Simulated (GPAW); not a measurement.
# Ti3Si (Fm-3m) in GPAW: notebook, part 2 of 3

GPAW 26.7.0. The steps go on from the part before.

## (4) Relaxation of cell and atoms, PBEsol+D3

run.py

```python
from ase import Atoms
from ase.calculators.mixing import SumCalculator
from ase.filters import FrechetCellFilter
from ase.io import write
from ase.optimize import BFGS
from dftd3.ase import DFTD3
from gpaw import GPAW, PW, setup_paths

setup_paths.insert(0, '.')

atoms = Atoms(['Ti', 'Ti', 'Ti', 'Si'],
              cell=[[0.0, 3.144356, 3.144356],
                    [3.144356, 0.0, 3.144356],
                    [3.144356, 3.144356, 0.0]],
              scaled_positions=[[0.0, 0.0, 0.0],
                                [0.25, 0.25, 0.25],
                                [0.75, 0.75, 0.75],
                                [0.5, 0.5, 0.5]],
              pbc=True)

calc = GPAW(mode=PW(600),
            xc='PBEsol',
            kpts={'size': (7, 7, 7), 'gamma': True},
            occupations={'name': 'fermi-dirac', 'width': 0.05},
            nbands=38,
            convergence={'density': 1e-05, 'forces': 0.0001},
            maxiter=150,
            txt='gpaw.txt')
atoms.calc = SumCalculator([calc, DFTD3(method='pbesol', damping='d3zero')])
opt = BFGS(FrechetCellFilter(atoms), trajectory='relax.traj', logfile='-')
done = opt.run(fmax=0.02, steps=60)
calc.write('gs.gpw')
write('result.traj', atoms)
print('Converged:', done)
print('Cell:', atoms.cell.cellpar().round(4))
print('Volume:', round(atoms.get_volume(), 4))
print(atoms.get_scaled_positions().round(5))
```

Potentials or basis: PAW data sets generated in the run's folder for this functional, pw.

Command:

```console
> gpaw-setup -f PBEsol Si Ti
> OMP_NUM_THREADS=1 python run.py
```

gpaw.txt:

```text
__  _  _
 | _ |_)|_||  |
 |__||  | ||/\| - 26.7.0

Input parameters:
  mode=PW(ecut=600.0),
  convergence={'density': 1e-05, 'forces': 0.0001},
  kpts=MonkhorstPack(size=(7, 7, 7), gamma=True),
  maxiter=150,
  nbands=38,
  occupations=Occupations(name='fermi-dirac', width=0.05),
  xc=XC(name='PBEsol')

Diagonalizing LCAO Hamiltonian
Converting LCAO to pw mode

                     Ti

                Si

            Ti

       Ti

Atoms  # Å, Bohr magnetons
|   | symbol |        x |        y |        z |    initial magnetic moments |
|---|--------|----------|----------|----------|-----------------------------|
| 0 |     Ti | 0.000000 | 0.000000 | 0.000000 | ( 0.0000,  0.0000,  0.0000) |
| 1 |     Ti | 1.572178 | 1.572178 | 1.572178 | ( 0.0000,  0.0000,  0.0000) |
| 2 |     Ti | 4.716534 | 4.716534 | 4.716534 | ( 0.0000,  0.0000,  0.0000) |
| 3 |     Si | 3.144356 | 3.144356 | 3.144356 | ( 0.0000,  0.0000,  0.0000) |

Unit cell  # Å
| periodic |        x |        y |        z |  lengths |    angles |
|----------|----------|----------|----------|----------|-----------|
|      yes | 0.000000 | 3.144356 | 3.144356 | 4.446791 | 60.000000 |
|      yes | 3.144356 | 0.000000 | 3.144356 | 4.446791 | 60.000000 |
|      yes | 3.144356 | 3.144356 | 0.000000 | 4.446791 | 60.000000 |

Number of symmetries: 48
Symmetry operations  # r_c * U_cc + t_c -> r_c
|    | kind |            matrix            |
|----|------|------------------------------|
|  0 |  σ   |  1, 0, 0,  1, 0,-1,  1,-1, 0 |
|  1 |  C2  |  1, 0, 0,  1,-1, 0,  1, 0,-1 |
|  2 |  E   |  1, 0, 0,  0, 1, 0,  0, 0, 1 |
|  3 |  σ   |  1, 0, 0,  0, 0, 1,  0, 1, 0 |
|  4 |  C4  |  1, 0,-1,  1, 0, 0,  1,-1, 0 |
|  5 |  S6  |  1, 0,-1,  1,-1, 0,  1, 0, 0 |
|  6 |  σ   |  1, 0,-1,  0, 1,-1,  0, 0,-1 |
|  7 |  C3  |  1, 0,-1,  0, 0,-1,  0, 1,-1 |
|  8 |  S6  |  1,-1, 0,  1, 0, 0,  1, 0,-1 |
|  9 |  C4  |  1,-1, 0,  1, 0,-1,  1, 0, 0 |
| 10 |  C3  |  1,-1, 0,  0,-1, 1,  0,-1, 0 |
| 11 |  σ   |  1,-1, 0,  0,-1, 0,  0,-1, 1 |
| 12 |  σ   |  0, 1, 0,  1, 0, 0,  0, 0, 1 |
| 13 |  C4  |  0, 1, 0,  0, 1,-1, -1, 1, 0 |
[... 254 lines left out ...]
Atoms  # Å, Bohr magnetons
|   | symbol |        x |        y |        z |    initial magnetic moments |
|---|--------|----------|----------|----------|-----------------------------|
| 0 |     Ti | 0.000000 | 0.000000 | 0.000000 | ( 0.0000,  0.0000,  0.0000) |
| 1 |     Ti | 1.566944 | 1.566944 | 1.566944 | ( 0.0000,  0.0000,  0.0000) |
| 2 |     Ti | 4.700832 | 4.700832 | 4.700832 | ( 0.0000,  0.0000,  0.0000) |
| 3 |     Si | 3.133888 | 3.133888 | 3.133888 | ( 0.0000,  0.0000,  0.0000) |

Unit cell  # Å
| periodic |         x |        y |        z |  lengths |    angles |
|----------|-----------|----------|----------|----------|-----------|
|      yes | -0.000000 | 3.133888 | 3.133888 | 4.431987 | 60.000000 |
|      yes |  3.133888 | 0.000000 | 3.133888 | 4.431987 | 60.000000 |
|      yes |  3.133888 | 3.133888 | 0.000000 | 4.431987 | 60.000000 |

Number of symmetries: 48
Symmetry operations  # r_c * U_cc + t_c -> r_c
|    | kind |            matrix            |
|----|------|------------------------------|
|  0 |  σ   |  1, 0, 0,  1, 0,-1,  1,-1, 0 |
|  1 |  C2  |  1, 0, 0,  1,-1, 0,  1, 0,-1 |
|  2 |  E   |  1, 0, 0,  0, 1, 0,  0, 0, 1 |
|  3 |  σ   |  1, 0, 0,  0, 0, 1,  0, 1, 0 |
|  4 |  C4  |  1, 0,-1,  1, 0, 0,  1,-1, 0 |
|  5 |  S6  |  1, 0,-1,  1,-1, 0,  1, 0, 0 |
|  6 |  σ   |  1, 0,-1,  0, 1,-1,  0, 0,-1 |
|  7 |  C3  |  1, 0,-1,  0, 0,-1,  0, 1,-1 |
|  8 |  S6  |  1,-1, 0,  1, 0, 0,  1, 0,-1 |
|  9 |  C4  |  1,-1, 0,  1, 0,-1,  1, 0, 0 |
| 10 |  C3  |  1,-1, 0,  0,-1, 1,  0,-1, 0 |
| 11 |  σ   |  1,-1, 0,  0,-1, 0,  0,-1, 1 |
| 12 |  σ   |  0, 1, 0,  1, 0, 0,  0, 0, 1 |
| 13 |  C4  |  0, 1, 0,  0, 1,-1, -1, 1, 0 |
[... 220 lines left out ...]
|         27 |        12.612 |     0.000 |
|         28 |        12.612 |     0.000 |
|        ... |               |           |
|         37 |        19.121 |     0.000 |

No gap
No difference between direct/indirect transitions

Stress tensor  # eV/Ang^3
|        x |         y |         z |
|----------|-----------|-----------|
| 0.024035 |  0.000000 |  0.000000 |
| 0.000000 |  0.024035 | -0.000000 |
| 0.000000 | -0.000000 |  0.024035 |

Forces  # eV/Ang
|        x |        y |        z |
|----------|----------|----------|
|  0.00000 | -0.00000 | -0.00000 |  # Ti   0
|  0.00000 |  0.00000 |  0.00000 |  # Ti   1
|  0.00000 |  0.00000 | -0.00000 |  # Ti   2
| -0.00000 |  0.00000 |  0.00000 |  # Si   3
[... 11 lines left out ...]
Atoms  # Å, Bohr magnetons
|   | symbol |        x |        y |        z |    initial magnetic moments |
|---|--------|----------|----------|----------|-----------------------------|
| 0 |     Ti | 0.000000 | 0.000000 | 0.000000 | ( 0.0000,  0.0000,  0.0000) |
| 1 |     Ti | 1.532337 | 1.532337 | 1.532337 | ( 0.0000,  0.0000,  0.0000) |
| 2 |     Ti | 4.597012 | 4.597012 | 4.597012 | ( 0.0000,  0.0000,  0.0000) |
| 3 |     Si | 3.064674 | 3.064674 | 3.064674 | ( 0.0000,  0.0000,  0.0000) |

Unit cell  # Å
| periodic |         x |        y |        z |  lengths |    angles |
|----------|-----------|----------|----------|----------|-----------|
|      yes | -0.000000 | 3.064674 | 3.064674 | 4.334104 | 60.000000 |
|      yes |  3.064674 | 0.000000 | 3.064674 | 4.334104 | 60.000000 |
|      yes |  3.064674 | 3.064674 | 0.000000 | 4.334104 | 60.000000 |

Number of symmetries: 48
Symmetry operations  # r_c * U_cc + t_c -> r_c
|    | kind |            matrix            |
|----|------|------------------------------|
|  0 |  σ   |  1, 0, 0,  1, 0,-1,  1,-1, 0 |
|  1 |  C2  |  1, 0, 0,  1,-1, 0,  1, 0,-1 |
|  2 |  E   |  1, 0, 0,  0, 1, 0,  0, 0, 1 |
|  3 |  σ   |  1, 0, 0,  0, 0, 1,  0, 1, 0 |
|  4 |  C4  |  1, 0,-1,  1, 0, 0,  1,-1, 0 |
|  5 |  S6  |  1, 0,-1,  1,-1, 0,  1, 0, 0 |
|  6 |  σ   |  1, 0,-1,  0, 1,-1,  0, 0,-1 |
|  7 |  C3  |  1, 0,-1,  0, 0,-1,  0, 1,-1 |
|  8 |  S6  |  1,-1, 0,  1, 0, 0,  1, 0,-1 |
|  9 |  C4  |  1,-1, 0,  1, 0,-1,  1, 0, 0 |
| 10 |  C3  |  1,-1, 0,  0,-1, 1,  0,-1, 0 |
| 11 |  σ   |  1,-1, 0,  0,-1, 0,  0,-1, 1 |
| 12 |  σ   |  0, 1, 0,  1, 0, 0,  0, 0, 1 |
| 13 |  C4  |  0, 1, 0,  0, 1,-1, -1, 1, 0 |
[... 253 lines left out ...]
Atoms  # Å, Bohr magnetons
|   | symbol |        x |        y |        z |    initial magnetic moments |
|---|--------|----------|----------|----------|-----------------------------|
| 0 |     Ti | 0.000000 | 0.000000 | 0.000000 | ( 0.0000,  0.0000,  0.0000) |
| 1 |     Ti | 1.534961 | 1.534961 | 1.534961 | ( 0.0000,  0.0000,  0.0000) |
| 2 |     Ti | 4.604882 | 4.604882 | 4.604882 | ( 0.0000,  0.0000,  0.0000) |
| 3 |     Si | 3.069921 | 3.069921 | 3.069921 | ( 0.0000,  0.0000,  0.0000) |

Unit cell  # Å
| periodic |         x |         y |         z |  lengths |    angles |
|----------|-----------|-----------|-----------|----------|-----------|
|      yes | -0.000000 |  3.069921 |  3.069921 | 4.341524 | 60.000000 |
|      yes |  3.069921 | -0.000000 |  3.069921 | 4.341524 | 60.000000 |
|      yes |  3.069921 |  3.069921 | -0.000000 | 4.341524 | 60.000000 |

Number of symmetries: 48
Symmetry operations  # r_c * U_cc + t_c -> r_c
|    | kind |            matrix            |
|----|------|------------------------------|
|  0 |  σ   |  1, 0, 0,  1, 0,-1,  1,-1, 0 |
|  1 |  C2  |  1, 0, 0,  1,-1, 0,  1, 0,-1 |
|  2 |  E   |  1, 0, 0,  0, 1, 0,  0, 0, 1 |
|  3 |  σ   |  1, 0, 0,  0, 0, 1,  0, 1, 0 |
|  4 |  C4  |  1, 0,-1,  1, 0, 0,  1,-1, 0 |
|  5 |  S6  |  1, 0,-1,  1,-1, 0,  1, 0, 0 |
|  6 |  σ   |  1, 0,-1,  0, 1,-1,  0, 0,-1 |
|  7 |  C3  |  1, 0,-1,  0, 0,-1,  0, 1,-1 |
|  8 |  S6  |  1,-1, 0,  1, 0, 0,  1, 0,-1 |
|  9 |  C4  |  1,-1, 0,  1, 0,-1,  1, 0, 0 |
| 10 |  C3  |  1,-1, 0,  0,-1, 1,  0,-1, 0 |
| 11 |  σ   |  1,-1, 0,  0,-1, 0,  0,-1, 1 |
| 12 |  σ   |  0, 1, 0,  1, 0, 0,  0, 0, 1 |
| 13 |  C4  |  0, 1, 0,  0, 1,-1, -1, 1, 0 |
[... 234 lines left out ...]
Forces  # eV/Ang
|        x |        y |        z |
|----------|----------|----------|
|  0.00000 | -0.00000 | -0.00000 |  # Ti   0
| -0.00000 | -0.00000 | -0.00000 |  # Ti   1
| -0.00000 | -0.00000 | -0.00000 |  # Ti   2
| -0.00000 | -0.00000 | -0.00000 |  # Si   3

# Writing to gs.gpw (mode='')
```

Run time: 2.2 min. Hardware: 1 thread of Arm Neoverse V2, shared host; peak memory 0.26 GiB.

Results:

```
Free energy                            : -30.1838 eV
Relaxed volume                         : 14.47 Å³/atom
Relaxed cell                           : a = 4.342 Å, b = 4.342 Å, c = 4.342 Å, α = 60.00°, β = 60.00°, γ = 60.00°
Space group after relaxing (to 0.05 Å) : Fm-3m (No. 225)
Energy gained by relaxing              : 29.7 meV/atom
Ionic steps                            : 4
Pressure after relaxing                : 0.0 GPa
Band gap on the k mesh                 : none (metal or under the smearing width)
Dispersion energy per atom             : -0.379 eV
```

Step by step:
| step | energy change (eV) | largest force (eV/Å) | pressure (GPa) | volume (Å³) |
| --- | --- | --- | --- | --- |
| 1 | 0.0000 | 0.0000 | -9.62 | 62.18 |
| 2 | -0.0323 | 0.0000 | -8.46 | 61.56 |
| 3 | -0.1172 | 0.0000 | 0.75 | 57.57 |
| 4 | -0.1190 | 0.0000 | -0.05 | 57.86 |

Final structure:
```cif
data_structure
_symmetry_space_group_name_H-M 'P 1'
_symmetry_Int_Tables_number 1
_cell_length_a 4.3415
_cell_length_b 4.3415
_cell_length_c 4.3415
_cell_angle_alpha 60.000
_cell_angle_beta 60.000
_cell_angle_gamma 60.000
_cell_volume 57.86
loop_
_atom_site_label
_atom_site_type_symbol
_atom_site_fract_x
_atom_site_fract_y
_atom_site_fract_z
_atom_site_occupancy
Ti1 Ti 0.00000 0.00000 0.00000 1
Ti2 Ti 0.25000 0.25000 0.25000 1
Ti3 Ti 0.75000 0.75000 0.75000 1
Si1 Si 0.50000 0.50000 0.50000 1
```

Levels at points of the mesh, in eV from the Fermi level:
```
           k point  band 16  band 17  band 18  band 19  band 20  band 21  band 22  band 23  band 24  band 25
(0.00, 0.00, 0.00)    -2.90    -2.24    -2.24     0.00     0.00     0.00     2.48     2.48     2.48     2.74
```

Caveat: the real-space grid changes only in steps as the cell moves; pairwise dispersion overbinds metals, which lowers pressure and volume.

## (5) Relaxation of cell and atoms, PBEsol+D3(BJ)

Edit run.py of step 4 so:

```diff
@@ -28,3 +28,3 @@
             txt='gpaw.txt')
-atoms.calc = SumCalculator([calc, DFTD3(method='pbesol', damping='d3zero')])
+atoms.calc = SumCalculator([calc, DFTD3(method='pbesol', damping='d3bj')])
 opt = BFGS(FrechetCellFilter(atoms), trajectory='relax.traj', logfile='-')
```

Command:

```console
> gpaw-setup -f PBEsol Si Ti
> OMP_NUM_THREADS=1 python run.py
```

It took 2.2 min on 1 thread of Arm Neoverse V2, shared host; peak memory 0.26 GiB.

Results (log left out):

- Free energy: -31.1633 eV
- Relaxed volume: 14.31 Å³/atom
- Relaxed cell: a = 4.325 Å, b = 4.325 Å, c = 4.325 Å, α = 60.00°, β = 60.00°, γ = 60.00°
- Space group after relaxing (to 0.05 Å): Fm-3m (No. 225)
- Energy gained by relaxing: 40.9 meV/atom
- Ionic steps: 4
- Pressure after relaxing: -0.1 GPa
- Band gap on the k mesh: none (metal or under the smearing width)
- Dispersion energy per atom: -0.631 eV

Step by step:
| step | energy change (eV) | largest force (eV/Å) | pressure (GPa) | volume (Å³) |
| --- | --- | --- | --- | --- |
| 1 | 0.0000 | 0.0000 | -11.16 | 62.18 |
| 2 | -0.0442 | 0.0000 | -9.83 | 61.46 |
| 3 | -0.1608 | 0.0000 | 0.97 | 56.85 |
| 4 | -0.1636 | 0.0000 | -0.06 | 57.22 |

Final structure:
```
Ti Si
1.0
     0.00000    3.05855    3.05855
     3.05855    0.00000    3.05855
     3.05855    3.05855    0.00000
Ti Si
3 1
Cartesian
  0.0000 0.0000 0.0000
  1.5293 1.5293 1.5293
  4.5878 4.5878 4.5878
  3.0585 3.0585 3.0585
```

Levels at points of the mesh, in eV from the Fermi level:
```
           k point  band 18  band 19  band 20  band 21  band 22  band 23
(0.00, 0.00, 0.00)    -2.28     0.01     0.01     0.01     2.51     2.51
```

Caveat: the real-space grid changes only in steps as the cell moves; pairwise dispersion overbinds metals, which lowers pressure and volume.

[end of part 2 of 3]
